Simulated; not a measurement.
# Band structure of LaTl3

```xyz
4
Lattice="4.7990 0.0000 0.0000 0.0000 4.7990 0.0000 0.0000 0.0000 4.7990" Properties=species:S:1:pos:R:3 pbc="T T T"
La    0.0000    0.0000    0.0000
Tl    0.0000    2.3995    2.3995
Tl    2.3995    0.0000    2.3995
Tl    2.3995    2.3995    0.0000
```

Atom numbers follow the list: La1, Tl2, Tl3, Tl4.

The cell is COD entry 1538104, as deposited and not checked against the literature; nothing was relaxed.

No spin–orbit coupling, which matters for the heavy atoms here.

Computed with an electronic-structure code, DFT, PBE, all-electron LAPW, scalar-relativistic.

Sampling and basis: a Γ-centred 9×9×9 k mesh, Fermi–Dirac smearing of 0.08 eV, basis error target 1 meV/atom, no spin polarisation.

Points in fractions of the reciprocal vectors of this cell: Γ (0, 0, 0), X (0, 0.5, 0), M (0.5, 0.5, 0), R (0.5, 0.5, 0.5). The path joins them by straight lines in the order Γ–X–M–Γ–R–X–R–M; legs that retrace an earlier one aren't tabulated. Energies are in eV from the Fermi level.

Task: Metal or insulator at this level of theory?

Result: No gap opens: metallic or semimetallic.

Task: Tabulate bands 63 to 70, counted from the lowest band of the run, along the path.

Result: 
| k (1/Å) | point | band 63 | band 64 | band 65 | band 66 | band 67 | band 68 | band 69 | band 70 |
| --- | --- | --- | --- | --- | --- | --- | --- | --- | --- |
| 0.00 | Γ | -4.07 | -4.07 | -0.95 | -0.95 | -0.95 | 1.43 | 1.43 | 1.43 |
| 0.16 |  | -4.51 | -4.02 | -0.96 | -0.96 | -0.62 | 1.09 | 1.33 | 1.33 |
| 0.33 |  | -5.44 | -3.86 | -1.02 | -1.02 | 0.08 | 0.25 | 1.21 | 1.21 |
| 0.49 |  | -6.44 | -3.67 | -1.14 | -1.14 | -0.49 | 0.92 | 1.24 | 1.24 |
| 0.65 | X | -7.15 | -3.57 | -1.20 | -1.20 | -0.79 | 1.28 | 1.28 | 1.69 |
| 0.82 |  | -7.01 | -4.02 | -1.09 | -0.95 | -0.71 | 0.80 | 0.97 | 1.73 |
| 0.98 |  | -6.63 | -4.83 | -1.66 | -0.80 | 0.15 | 0.37 | 0.75 | 1.79 |
| 1.15 |  | -6.16 | -5.56 | -2.53 | -0.42 | -0.07 | 0.81 | 1.19 | 1.63 |
| 1.31 | M | -5.90 | -5.90 | -2.94 | -0.22 | -0.22 | 1.09 | 1.45 | 1.45 |
| 1.54 |  | -5.77 | -5.70 | -2.19 | -0.49 | -0.02 | 0.30 | 1.34 | 1.71 |
| 1.77 |  | -5.33 | -4.98 | -0.88 | -0.82 | -0.74 | 0.53 | 1.21 | 1.42 |
| 2.00 |  | -4.60 | -4.27 | -1.16 | -0.94 | -0.06 | 0.68 | 1.18 | 1.35 |
| 2.24 | Γ | -4.07 | -4.07 | -0.95 | -0.95 | -0.95 | 1.43 | 1.43 | 1.43 |
| 2.52 |  | -4.56 | -4.56 | -1.72 | -0.10 | -0.10 | 0.67 | 0.67 | 1.53 |
| 2.80 |  | -5.25 | -5.25 | -2.49 | -0.62 | -0.62 | 1.17 | 1.47 | 1.47 |
| 3.09 |  | -5.70 | -5.70 | -2.40 | -1.16 | -1.14 | -1.14 | 1.80 | 1.81 |
| 3.37 | R | -5.85 | -5.85 | -3.11 | -1.26 | -1.26 | -1.26 | 1.83 | 1.83 |
| 3.60 |  | -5.90 | -5.69 | -2.35 | -1.58 | -1.26 | -0.96 | 1.79 | 1.81 |
| 3.83 |  | -6.28 | -5.17 | -1.62 | -1.44 | -1.18 | 0.36 | 1.43 | 1.71 |
| 4.06 |  | -6.88 | -4.29 | -1.31 | -0.96 | -0.13 | -0.08 | 1.47 | 1.72 |
| 4.29 | X | -7.15 | -3.57 | -1.20 | -1.20 | -0.79 | 1.28 | 1.28 | 1.69 |
| 5.22 | R | -5.85 | -5.85 | -3.11 | -1.26 | -1.26 | -1.26 | 1.83 | 1.83 |
| 5.38 |  | -5.86 | -5.86 | -2.63 | -1.59 | -1.15 | -1.15 | 1.81 | 1.81 |
| 5.55 |  | -5.88 | -5.88 | -2.23 | -1.53 | -0.83 | -0.83 | 1.73 | 1.73 |
| 5.71 |  | -5.90 | -5.90 | -2.75 | -0.43 | -0.43 | -0.14 | 1.57 | 1.57 |
| 5.88 | M | -5.90 | -5.90 | -2.94 | -0.22 | -0.22 | 1.09 | 1.45 | 1.45 |

Timing: the run behind this (4 atoms in its input) took 53 s of wall time on one thread (processor not recorded). The program was a development build.
